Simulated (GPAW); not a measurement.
Wanted: an ASE script for a GPAW 26.7.0 run.

```yaml
Task: equation of state
Functional: LDA
Potentials_or_basis: the program's PAW data sets (release 1.2.1) made for this functional
Cutoff: 600 eV
Basis: pw
k_mesh: 5 × 5 × 4
Occupations: fermi-dirac, width 0.05 eV
Spin: no spin polarisation
Maxiter: 150
Eos_scales: "[0.94, 0.96, 0.98, 1.0, 1.02, 1.04, 1.06]"
```

The system is SnPt.

```
Pt Sn
1.0
     4.10140    0.00000    0.00000
    -2.05070    3.55192    0.00000
     0.00000    0.00000    5.44050
Pt Sn
2 2
Direct
  0.00000 0.00000 0.50000
  0.00000 0.00000 0.00000
  0.66667 0.33333 0.75000
  0.33333 0.66667 0.25000
```

These files were run (other wordings do the same):

run.py

```python
from ase import Atoms
from ase.eos import EquationOfState
from ase.io import Trajectory
from ase.units import GPa
from gpaw import GPAW, PW

atoms = Atoms(['Pt', 'Pt', 'Sn', 'Sn'],
              cell=[[4.1014, 0.0, 0.0],
                    [-2.0507, 3.5519165911, 0.0],
                    [0.0, 0.0, 5.4405]],
              scaled_positions=[[0.0, 0.0, 0.5],
                                [0.0, 0.0, 0.0],
                                [0.6666666667, 0.3333333333, 0.75],
                                [0.3333333333, 0.6666666667, 0.25]],
              pbc=True)

traj = Trajectory('eos.traj', 'w')
volumes, energies = [], []
for x in [0.94, 0.96, 0.98, 1.0, 1.02, 1.04, 1.06]:
    a = atoms.copy()
    a.set_cell(atoms.cell * x**(1 / 3), scale_atoms=True)
    calc = GPAW(mode=PW(600),
                xc='LDA',
                kpts={'size': (5, 5, 4), 'gamma': True},
                occupations={'name': 'fermi-dirac', 'width': 0.05},
                nbands=49,
                convergence={'density': 1e-05, 'energy': 1e-05},
                maxiter=150,
                txt=f'eos-{x:.2f}.txt')
    a.calc = calc
    energies.append(a.get_potential_energy(force_consistent=True))
    volumes.append(a.get_volume())
    p = -a.get_stress()[:3].mean() / GPa
    calc.write(f'eos-{x:.2f}.gpw')
    traj.write(a)
    print(f'{x:.2f} {volumes[-1]:10.4f} A^3 {energies[-1]:14.6f} eV {p:9.3f} GPa', flush=True)

v0, e0, B = EquationOfState(volumes, energies, eos='birchmurnaghan').fit()
print(f'V0 = {v0:.4f} A^3, E0 = {e0:.6f} eV, B0 = {B / GPa:.2f} GPa')
```

Potentials or basis: the program's PAW data sets (release 1.2.1) made for this functional, pw.

Launch:

```sh
$ OMP_NUM_THREADS=1 python run.py
```

It gave:

The equilibrium volume is 19.55 Å³/atom and the bulk modulus at fixed shape and positions is 157 GPa. The pressure derivative of the bulk modulus is 5.2.

Caveat: the cell was scaled at fixed shape and fractional positions, which overstates the stiffness of a crystal with free parameters, most of all of layers and chains.

Wall time 3.5 min on 1 thread of Intel(R) Xeon(R) Platinum 8488C (Sapphire Rapids), with other jobs on the host, peak memory 0.33 GiB.
